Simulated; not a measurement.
# TiSi under changes of volume

One of the cells (14.684 Å³/atom); the others are scaled copies at fixed shape and fractional positions:

```
Ti Si
1.0
     3.79895    0.00000    0.00000
     0.00000    1.80670    2.13948
     0.00000   -1.80670    2.13948
Ti Si
1 1
Direct
  0.00000 0.04484 0.04484
  0.50000 0.55666 0.55666
```

The cell comes from a database or a generator and needn't be the stable form of this composition.

| Quantity | Value |
| --- | --- |
| Program | unnamed code |
| Functional | PBEsol |
| Potentials or basis | all-electron LAPW, scalar-relativistic |
| Cutoff | 237 eV (chosen from the basis error) |
| Basis error allowed | 0.001 eV/atom |
| k mesh | 7 × 10 × 10 |
| Occupations | fermi-dirac, width 0.05 eV |
| Spin | no spin polarisation |

```tsv
volume (Å³/atom)	energy over the lowest point (meV/atom)	pressure (GPa)	largest force (eV/Å)
13.803	5.29	4.6	0.060
14.097	0.00	1.3	0.054
14.391	0.51	-1.8	0.048
14.684	6.28	-4.5	0.042
14.978	16.80	-6.9	0.035
15.272	?	?	?
15.566	50.24	-11.1	0.024
```

What does the run at 15.272 Å³/atom give?

Energy over the lowest point 31.60 meV/atom; pressure -9.1 GPa; largest force 0.029 eV/Å.

Worked out: A Birch-Murnaghan fit of order 3 (a polynomial in V^(-2/3)) to the other rows has its minimum at 14.21 Å³/atom with B0 = V·E''(V) = 147 GPa and B' = 4.0 at fixed shape and positions, which overstates the stiffness. It gives 31.59 meV/atom at 15.272 Å³/atom, against the run's 31.60, and -dE/dV = -9.1 GPa, against -9.1.

Energies are extrapolated to zero smearing.

Timing: 7 timed runs behind this (PBEsol single point; inputs of 2 atoms) took 38 to 41 s of wall time each (median 39 s), on one thread of Arm Neoverse N1. Launch command: `dft run input.yaml --threads 1 --pin off --max-ram 3072MiB --backend cpu --events-out ev --progress --plain --runs-dir out`. The hosts were shared, so the times are rough. The program was a development build.
